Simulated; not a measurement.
CaZn2P2 (started from an entry of an open crystallographic database), relaxed with r2SCAN. Ca is surrounded by 6 P at 2.93 Å; Zn is surrounded by 4 P at 2.42–2.52 Å; P is surrounded by 4 Zn at 2.42–2.52 Å and 3 Ca at 2.93 Å.

Space group P-3m1 (No. 164). a = 4.014 Å, b = 4.014 Å, c = 6.811 Å, α = 90.00°, β = 90.00°, γ = 120.00°

| atom | site | symmetry | x | y | z |
| --- | --- | --- | --- | --- | --- |
| Ca | 1a | -3m. | 0.0000 | 0.0000 | 0.0000 |
| Zn | 2d | 3m. | 0.3333 | 0.6667 | 0.6331 |
| P | 2d | 3m. | 0.3333 | 0.6667 | 0.2634 |

4 runs of the program on this cell differ in the functional (and in the settings that go with it). Levels are in eV from each run's valence top; v1 is the last filled band, c1 the first empty one.

Run A, mean stress 0.0 GPa (compression positive):
```
point     v4     v3     v2     v1    c1    c2
    Γ  -1.37  -0.10   0.00   0.00  1.43  2.24
    M  -3.29  -2.61  -2.30  -1.53  1.12  3.25
    K  -4.62  -2.58  -2.58  -2.47  3.31  3.68
    A  -0.88  -0.88  -0.74  -0.74  1.46  2.66
    L  -2.83  -2.75  -1.29  -1.25  1.45  2.10
    H  -4.26  -3.06  -1.98  -1.98  2.46  2.46
```

Run B, mean stress +1.3 GPa (compression positive):
```
point     v4     v3     v2     v1    c1    c2
    Γ  -1.39  -0.09   0.00   0.00  1.58  2.29
    M  -3.34  -2.62  -2.36  -1.56  1.31  3.44
    K  -4.69  -2.63  -2.63  -2.52  3.43  3.90
    A  -0.89  -0.89  -0.77  -0.77  1.63  2.77
    L  -2.85  -2.77  -1.31  -1.27  1.64  2.29
    H  -4.30  -3.16  -1.99  -1.99  2.62  2.62
```

Run C, mean stress +1.4 GPa (compression positive):
```
point     v4     v3     v2     v1    c1    c2
    Γ  -1.34  -0.09   0.00   0.00  1.05  1.75
    M  -3.19  -2.52  -2.27  -1.50  0.84  2.87
    K  -4.51  -2.52  -2.52  -2.39  2.96  3.26
    A  -0.85  -0.85  -0.75  -0.75  1.08  2.25
    L  -2.75  -2.67  -1.25  -1.20  1.15  1.81
    H  -4.14  -3.00  -1.92  -1.92  2.10  2.10
```

Run D, mean stress -4.5 GPa (compression positive):
```
point     v4     v3     v2     v1    c1    c2
    Γ  -1.36  -0.08   0.00   0.00  0.88  1.58
    M  -3.20  -2.54  -2.31  -1.52  0.70  2.74
    K  -4.55  -2.54  -2.54  -2.41  2.83  3.13
    A  -0.87  -0.87  -0.77  -0.77  0.90  2.10
    L  -2.78  -2.70  -1.25  -1.20  1.03  1.68
    H  -4.17  -3.05  -1.93  -1.93  1.97  1.97
```

Q: Match the runs to LDA, PBE, r2SCAN, DDH-PBE0.

A: A is r2SCAN, B is DDH-PBE0, C is PBE, D is LDA. In order of the gap: LDA 0.70, PBE 0.84, r2SCAN 1.12, DDH-PBE0 1.31 eV. The stress vanishes for r2SCAN, which relaxed the cell.

The values are computed, spin-unpolarised, and not measurements.

The stress of a hybrid is loosely converged in these runs.

The meshes of the hybrids are coarse, so their gaps aren't converged to the digits shown.

Cost: 7 timed runs behind this (inputs of 5 atoms) took 3.9 s to 3.6 min of wall time each (median 10 s), on 2 threads of AMD EPYC 7R13 (Zen 3), plus one NVIDIA H100 GPU for one of the runs. Among them: LDA single point, 3.9 s on 2 threads; PBE band structure, 5.7 s on 2 threads; PBE relaxation, 6.3 s on 2 threads; r2SCAN single point, 10 s on 2 threads; r2SCAN relaxation, 18 s on 2 threads. Launch command of the longest: `dft run input.yaml --threads 2 --pin off --max-ram 20275MiB --backend cpu --events-out ev --progress --plain --runs-dir out`. This isn't a like-for-like benchmark. The hosts were shared, and the program was a development build.
